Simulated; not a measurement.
# Bi2S2O (P4/nmm) in the unnamed code: single point with HSE06

Aim: the single point of Bi2S2O with HSE06.

Program: the unnamed code. These are calculated values, not measurements. Logs are shortened: lines on timing, memory, paths and dates and some standing lists are left out, and cuts for length are marked.

**1. The structure**

It takes space group P4/nmm (No. 129, tetragonal). Conventional cell: a = 3.954 Å, b = 3.954 Å, c = 14.051 Å, α = 90.00°, β = 90.00°, γ = 90.00°. Bi (site symmetry 4mm) is surrounded by 4 O at 2.34 Å. Bi (site symmetry 4mm) has 5 S at 2.52 to 2.82 Å as nearest neighbours. S (site symmetry 4mm) is surrounded by 1 Bi at 2.52 Å. S (site symmetry 4mm) has 4 Bi at 2.82 Å as nearest neighbours. O (site symmetry -4m2) has 4 Bi at 2.34 Å as nearest neighbours.

The cell comes from a database or a generator and needn't be the stable form of this composition.

**2. Single point, HSE06**

input reads:

```
crystal:
  lattice:
    - [3.95410139, 0.0, 0.0]
    - [0.0, 3.95410139, 0.0]
    - [0.0, 0.0, 14.05057958]
  atoms:
    - { symbol: Bi, position: [0.0, 0.5, 0.41090686] }
    - { symbol: Bi, position: [0.5, 0.0, 0.58909314] }
    - { symbol: Bi, position: [0.5, 0.0, 0.13350417] }
    - { symbol: Bi, position: [0.0, 0.5, 0.86649583] }
    - { symbol: S, position: [0.5, 0.0, 0.31251248] }
    - { symbol: S, position: [0.0, 0.5, 0.68748752] }
    - { symbol: S, position: [0.0, 0.5, 0.10568659] }
    - { symbol: S, position: [0.5, 0.0, 0.89431341] }
    - { symbol: O, position: [0.5, 0.5, 0.5] }
    - { symbol: O, position: [0.0, 0.0, 0.5] }
hamiltonian:
  xc: hse06
  pseudopotentials: { kind: paw }
kpoints:
  mp_grid: { grid: [6, 6, 2] }
scf:
  occupations: { method: fermi_dirac, width: 0.05 }
output:
  forces: true
  stress: true
  eigenvalues: true
```

Potentials or basis: unnamed-code PAW.

The log of the run:

```text
Warning: output.stress: scf.convergence.dr2_threshold = 1e-7 eV (the SCF's general default) is looser than the 1e-9 eV advised for a printed stress (1e-10 eV for each atom of the cell: 10). What an SCF threshold leaves in a stress goes as its square root, and in the free energy as the threshold itself, and one threshold admits the most on a small cell: of the crystals measured, under no hybrid functional and no lock of the moments, on runs that ended without the residual-converged pass, on stresses that held no estimate of that error, the worst erred by over 100 MPa in a component at 1e-7 eV an atom and by under 5 at 1e-10. Set scf.convergence.dr2_threshold to 1e-9 eV or tighter. The threshold is an SCF's pass mark: one that does not reach it within its budget of iterations ends unconverged, or closes short of it on a stop that the run arms, and scf.convergence.dr2_threshold's page says what that costs each kind of run
Warning: output.stress: scf.exx.energy_threshold = 1e-6 eV is looser than the 1e-7 eV advised for a stress under a hybrid functional (1e-8 eV for each atom of the cell: 10). Every SCF of the exchange loop can meet its threshold on dr2 while the loop round them stops early: no threshold on dr2 bounds what that leaves in the stress. Set scf.exx.energy_threshold to 1e-7 eV or tighter. The threshold is the loop's pass mark: a loop that does not reach it within its budget of cycles ends unconverged, and scf.exx.energy_threshold's page has the law
GPUs: using 1 of 1 available (devices: 1).
Engine: dft, x86_64-unknown-linux-gnu
Pseudopotentials: kind: paw
Pseudopotential: Bi, paw, valence charge 15, recommended cutoff 420 eV (normal), Bi.paw
Pseudopotential: S, paw, valence charge 6, recommended cutoff 420 eV (normal), S.paw
Pseudopotential: O, paw, valence charge 6, recommended cutoff 420 eV (normal), O.paw
Functional definition: HSE06
  parameter a = 0.25
  parameter omega = 0.11/bohr
  exchange = pbe_x - a*pbe_x_sr(omega) + a*exact_x_sr(omega)
  correlation = pbe_c
device memory: the entry about to start is reckoned to put 2.9 GiB on a device that reports 69.2 GiB free (of which the cap on the GPU budget leaves the run 18.0 GiB)
GPU FFT provider: cuFFT
GPU libraries: cuBLAS 13.8.2, cuFFT 12.4.0, cuSOLVER 12.3.4
Crystal: 10 atoms, lattice volume = 219.680 Å³
Basis set: ecut = 420 eV, 4319 PW (Γ), exchange–correlation on 54×54×192 points (8 copies of the dense FFT grid, shifted against one another)
Bands: 58, of which v1, the nominal top of the filled ones, is band 48 counted from 1 (47 counted from 0)
Symmetry: 16 space group operations
Space group: P4/nmm (ITA 129), of the structure as read, at distance tolerance 6.0e-5 Å
k-points: 20 of 72
Non-local potential: Bi, projectors of the file, l = 0: 2, l = 1: 2, l = 2: 2, l = 3: 2
Non-local potential: S, projectors of the file, l = 0: 2, l = 1: 2, l = 2: 2
Non-local potential: O, projectors of the file, l = 0: 2, l = 1: 2, l = 2: 1
PAW form: soft (Blöchl's): semilocal exchange-correlation on the pseudo side does not see the compensation charge
PAW frozen core: Bi, regenerated for the run's functional, and the local potential with it (the file was generated under x = pbe(κ = 0.804, μ = 0.2195149727645171), c = pbe(β = 0.06672455060314922))
PAW frozen core: S, regenerated for the run's functional, and the local potential with it (the file was generated under x = pbe(κ = 0.804, μ = 0.2195149727645171), c = pbe(β = 0.06672455060314922))
PAW frozen core: O, regenerated for the run's functional, and the local potential with it (the file was generated under x = pbe(κ = 0.804, μ = 0.2195149727645171), c = pbe(β = 0.06672455060314922))
PAW one-centre angular grid: Bi, 590 points (default); XC on 64 Gauss nodes
PAW one-centre angular grid: S, 110 points (default); XC on 64 Gauss nodes
PAW one-centre angular grid: O, 110 points (default); XC on 96 Gauss nodes
Initial density: superposition of atomic densities (neutral atoms: chi_scale 0, normalization atom), corrected by the library's trained network
Initial wavefunctions: pseudopotential atomic-orbital guess
GPU buffer pool allocated for 69984 grid points (all kernels)
GPU transforms: local potential and band sums: pruned to the plane-wave sphere, on 27×27×96
Functional: x = pbe(κ = 0.804, μ = 0.2195149727645171), c = pbe(β = 0.06672455060314922), warm-up for x = pbe(κ = 0.804, μ = 0.2195149727645171) + 0.25 (exact − pbe) at short range (hse, ω = 0.20786987370883472 Å⁻¹), c = pbe(β = 0.06672455060314922); HSE06 as pw.x's `hse` composes it (authors' and Libxc's form: `xc: wpbeh`)
SCF iter   1: F=—  HF=-54330.936550 eV  |F-HF|=—  |Δ(HF+E_count)|=         —  Δρ=2.09e-3  dr2=5.46e-2  ethr=1.77e-3  ⟨swp⟩=9.6  Hψ=5057  notcnv=0
preconditioner: auto → none  [insulator: Δε(μ)=0.998 eV  Ē_g=16.502 eV  σ=0.050 eV  W_gap=1.00  n_scr=50 (ndim 8)  ℏωp=24.5 eV  f_vac=0.004  D(μ)=0.00/eV (n_scr^D=0)]
[... 46 lines left out ...]
GPU FFT provider: cuFFT
GPU libraries: cuBLAS 13.8.2, cuFFT 12.4.0, cuSOLVER 12.3.4
GPU buffer pool allocated for 69984 grid points (all kernels)
GPU transforms: local potential and band sums: pruned to the plane-wave sphere, on 27×27×96
Exchange kernel: α = 0.2500, screened, ω = 0.2079 Å⁻¹, Wigner–Seitz truncation, v(0) = 1046.8053 eV·Å³, q-mesh 6×6×2, nearest image of the exchange supercell L = 23.72 Å, pair-density grid 24×24×72, without the augmentation charges, whose exchange is taken in its separable form by FFT convolution over the k-point mesh (sized by the pseudopotential files, 27×27×96 at the most), smooth part of the exact exchange by density-matrix convolution in up to 9.98 GiB of GPU memory as planned if the GPU has room (build and FFT work areas not counted)
Frozen-core exchange: fock
SCF iter   1: F=—  HF=-54346.878766 eV  |F-HF|=—  |Δ(HF+E_count)|=         —  Δρ=1.64e-6  dr2=4.17e-9  ethr=1.76e-10  ⟨swp⟩=8.1  Hψ=2944  notcnv=0
SCF iter   2: F=—  HF=-54346.878766 eV  |F-HF|=—  |Δ(HF+E_count)|=   4.10e-9  Δρ=8.94e-7  dr2=3.48e-9  ethr=4.17e-12  ⟨swp⟩=5.5  Hψ=3310  notcnv=0  defer=2
SCF iter   3: F=-54346.878766 eV  HF=-54346.878766 eV  |F-HF|=1.32e-9  |Δ(HF+E_count)|=   4.98e-9  Δρ=4.80e-7  dr2=1.44e-9  ethr=3.53e-12  ⟨swp⟩=4.2  Hψ=2409  notcnv=0  defer=6
SCF 4 converged in 3 iterations: F = -54346.878766 eV  dr2 = 1.44e-9
  Residual-converged pass: ⟨swp⟩=3.6  Hψ=2628  notcnv=0  max |occ|·‖R‖ = 1.0e-6 eV (tolerance 1.0e-6 eV)  dr2=1.51e-9  dr2_onsite=3.14e-11  max |Δocc| = 4.4e-16
hybrid outer 3: dexx = +1.358e-9 eV, tail = 2.96e-9 eV, Δε = 7.10e-5 eV (about 5.20e-5 eV left of the loop's levels), ΔF = 1.11e-4 eV/Å (tail 4.47e-4)
hybrid SCF converged: 3 outer / 18 inner (+4 warm-up), last move |dexx| = 1.36e-9 eV, tail = 2.96e-9 eV
Stability not checked: this state was not tested for a lower state beside it, because the functional holds exact exchange (a hybrid, or Hartree-Fock), whose exchange loop this test does not read (fock_operator; see scf.lower_state_search)
Free energy (F): -54346.878766 eV
Frozen-core exchange: fock
Harris-Foulkes:  -54346.878766 eV  (|F-HF|=1.32e-9)
Internal energy: -54346.878765 eV  (E = F + TS)
E sigma→0 (E₀):  -54346.878765 eV
Entropy (-TS):   -0.000000 eV (-0.000 meV/atom)
Fermi energy:    8.921449 eV
--- Per-component energies (eV) ---
  E_band       = -577.780593
  E_kinetic    = 1974.524728
  E_local      = -8851.116475  (includes V_loc(G=0)·N_el)
  E_nonlocal   = 2468.119596
  E_hartree    = 3174.079107
  E_xc         = -918.263819
  E_vxc        = -893.382125  (∫ρ·V_xc dr)
  E_exx        = -223.035149  (= α·E_x^exact, valence–valence)
  E_paw        = -45391.188676  (= ΣΔE_a)
  E_vpaw       = -1178.018956  (= ΣTr[D̂ρ^β])
  E_aug_tail   = 0.003100  (compensation charges beyond the density's cutoff)
  E_ewald      = -6580.180271
  E_core_change = 0.179093  (= ΣΔE_core)
  E_smearing   = -0.000000  (= −TS)
  E_closure    = -0.000000  (closes the sum)
  Σ components = -54346.878766   (vs F -54346.878766, Δ=0.00e0)
--- Forces (eV/Å), atoms counted from 1 ---
  atom   1  Bi    -0.00000000     0.00000000     0.20177154
  atom   2  Bi    -0.00000000     0.00000000    -0.20177154
  atom   3  Bi    -0.00000000     0.00000000     0.19948787
  atom   4  Bi    -0.00000000     0.00000000    -0.19948787
  atom   5  S     -0.00000000     0.00000000    -0.18268201
  atom   6  S     -0.00000000     0.00000000     0.18268201
  atom   7  S      0.00000000     0.00000000     0.04354625
  atom   8  S      0.00000000     0.00000000    -0.04354625
  atom   9  O      0.00000000     0.00000000     0.00000000
  atom  10  O      0.00000000     0.00000000    -0.00000000
  max |Σ_I F_I| component: 4.94e-25 eV/Å
--- Stress (GPa, compression-positive) ---
       -0.728029       0.000000       0.000000
        0.000000      -0.728029       0.000000
        0.000000       0.000000      -0.932479
  P = ⅓ Tr σ = -0.7962 GPa (-7.962 kbar)
--- Band table (eV; the first three rows and the last of 20) ---
  k-point 0: bands = ["-16.6914", "-16.6905", "-16.6644", "-16.6638", "-16.6454", "-16.6413", "-16.5692", "-16.5692", "-16.5659", "-16.5659", "-16.5299", "-16.3222", "-16.3222", "-16.3046", "-16.3036", "-16.2721", "-16.2535", "-16.2535", "-16.2433", "-16.2173", "-13.0003", "-10.5586", "-7.3691", "-6.9881", "-5.3313", "-5.0848", "-2.4057", "-0.8596", "-0.4188", "0.7245", "2.2104", "2.2104", "3.7504", "4.4497", "4.4497", "4.8173", "4.8173", "5.1010", "5.3273", "5.3299", "5.3299", "6.2301", "6.7559", "6.7559", "6.8438", "7.0529", "7.1083", "7.1083", "10.2885", "11.0772", "12.8184", "13.0228", "13.0228", "13.0522", "13.8133", "13.8570", "13.9604", "13.9604"]
  k-point 1: bands = ["-16.6914", "-16.6905", "-16.6644", "-16.6638", "-16.6454", "-16.6413", "-16.5692", "-16.5692", "-16.5659", "-16.5659", "-16.5299", "-16.3222", "-16.3222", "-16.3046", "-16.3036", "-16.2721", "-16.2535", "-16.2535", "-16.2433", "-16.2173", "-13.0003", "-10.5586", "-7.3828", "-6.9594", "-5.4599", "-4.9559", "-2.4018", "-1.1079", "0.0175", "0.5089", "2.2105", "2.2105", "3.7096", "4.4371", "4.4371", "4.8391", "4.8391", "5.1011", "5.3244", "5.3244", "5.5336", "6.1427", "6.7310", "6.7310", "6.8333", "6.9281", "7.1299", "7.1299", "10.3905", "11.2095", "12.7595", "13.0607", "13.1152", "13.1152", "13.4574", "13.6781", "13.6781", "13.7825"]
  k-point 2: bands = ["-16.6842", "-16.6834", "-16.6704", "-16.6699", "-16.6393", "-16.6357", "-16.5722", "-16.5695", "-16.5686", "-16.5658", "-16.5218", "-16.3195", "-16.3185", "-16.3081", "-16.2941", "-16.2834", "-16.2675", "-16.2663", "-16.2353", "-16.2204", "-12.8120", "-10.6783", "-7.1353", "-6.7651", "-5.1868", "-5.0060", "-2.6572", "-1.3198", "-1.0889", "0.0112", "2.2971", "2.4005", "3.4843", "4.5492", "4.7012", "4.7463", "5.0532", "5.1552", "5.1973", "5.6438", "5.7148", "5.9404", "6.7805", "6.8070", "6.8700", "7.0485", "7.1701", "7.1936", "11.1899", "11.5530", "12.1829", "12.4046", "12.5989", "12.7722", "13.0063", "13.0639", "13.7302", "13.9379"]
  k-point 19: bands = ["-16.7273", "-16.7273", "-16.6263", "-16.6263", "-16.6066", "-16.6066", "-16.5808", "-16.5808", "-16.5760", "-16.5760", "-16.5185", "-16.5185", "-16.2805", "-16.2805", "-16.2497", "-16.2497", "-16.2443", "-16.2443", "-16.2372", "-16.2372", "-11.3466", "-11.3466", "-4.9801", "-4.9801", "-4.7501", "-4.7501", "-3.2206", "-3.2206", "-1.8940", "-1.8940", "2.0279", "2.0279", "2.5594", "2.5594", "2.5604", "2.5604", "3.9449", "3.9449", "5.0625", "5.0625", "5.2898", "5.2898", "6.1253", "6.1253", "6.2465", "6.2465", "6.8098", "6.8098", "11.9520", "11.9520", "12.6741", "12.6741", "12.8311", "12.8311", "13.7673", "13.7673", "14.5967", "14.5967"]
```

Run time: 45 s. Hardware: 1 × NVIDIA H100 80GB HBM3 with 2 threads of AMD EPYC 7R13 (Zen 3), shared host; peak memory 5 GiB.

Results:

* Free energy: -54346.8788 eV
* Pressure: -0.8 GPa
* Largest force: 0.202 eV/Å
* Band gap on the k mesh: 1.37 eV, direct

Forces on the atoms (eV/Å):
```
Bi   0.000  0.000  0.202
Bi   0.000  0.000 -0.202
Bi   0.000  0.000  0.199
Bi   0.000  0.000 -0.199
S    0.000  0.000 -0.183
S    0.000  0.000  0.183
S    0.000  0.000  0.044
S    0.000  0.000 -0.044
O    0.000  0.000  0.000
O    0.000  0.000  0.000
```

Stress tensor (GPa, compression positive):
```
-0.73  0.00  0.00
 0.00 -0.73  0.00
 0.00  0.00 -0.93
```

Levels at points of the mesh, in eV from the valence-band top:
```csv
k point,band 46,band 47,band 48,band 49,band 50,band 51
"(0.00, 0.00, 0.00)",-1.18,-1.13,-1.13,2.05,2.84,4.58
"(0.00, 0.00, -0.50)",-1.31,-1.10,-1.10,2.16,2.98,4.53
"(0.00, -0.50, 0.00)",-0.71,0.00,0.00,1.37,1.37,1.92
"(0.00, -0.50, -0.50)",-0.73,-0.01,-0.01,1.38,1.38,1.92
"(-0.50, -0.50, 0.00)",-1.94,-1.56,-1.56,3.51,3.51,4.68
"(-0.50, -0.50, -0.50)",-1.99,-1.42,-1.42,3.72,3.72,4.44
```

Caveat: spin-orbit coupling is left out, which as a rule narrows the gap of such compounds by several tenths of an eV; this functional lacks dispersion, which binds the layers, so the pressure and a relaxed spacing across them are unreliable; the PAW data sets come from PBE, with cores solved anew for the run's functional, which leaves a small shift of forces and pressure; the thresholds are loose for stress. A k mesh can miss the band edges.
